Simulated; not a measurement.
# Zn under changes of volume

One of the cells (15.330 Å³/atom); the others are scaled copies at fixed shape and fractional positions:

```
Zn
1.0
     2.67000    0.00000    0.00000
    -1.33500    2.31229    0.00000
     0.00000    0.00000    4.96600
Zn
2
Direct
  0.66667 0.33333 0.75000
  0.33333 0.66667 0.25000
```

- Program: an electronic-structure code
- Functional: r2SCAN
- Potentials or basis: all-electron LAPW, scalar-relativistic
- Cutoff: 264 eV (chosen from the basis error)
- Basis error allowed: 0.001 eV/atom
- k mesh: 11 × 11 × 6
- Occupations: fermi-dirac, width 0.05 eV
- Spin: no spin polarisation

```tsv
volume (Å³/atom)	energy over the lowest point (meV/atom)	pressure (GPa)
14.410	0.00	0.1
14.716	1.53	-1.7
15.023	6.33	-3.3
15.330	14.03	-4.7
15.636	?	?
15.943	36.63	-7.0
16.249	50.99	-8.0
```

Problem. What does the run at 15.636 Å³/atom give?

Solution. Energy over the lowest point 24.22 meV/atom; pressure -5.9 GPa.

Worked out: A Birch-Murnaghan fit of order 3 (a polynomial in V^(-2/3)) to the other rows has its minimum at 14.43 Å³/atom with B0 = V·E''(V) = 90 GPa and B' = 5.0 at fixed shape and positions, which overstates the stiffness. It gives 24.20 meV/atom at 15.636 Å³/atom, against the run's 24.22, and -dE/dV = -5.9 GPa, against -5.9.

Energies are extrapolated to zero smearing.

Run times: 6 timed runs behind this (r2SCAN single point; inputs of 2 atoms) needed 16 s of wall time each, on one thread of Arm Neoverse V2. Launch command: `dft run input.yaml --threads 1 --pin off --max-ram 3072MiB --backend cpu --events-out ev --progress --plain --runs-dir out`. The hosts were shared with other jobs. The program was a development build.
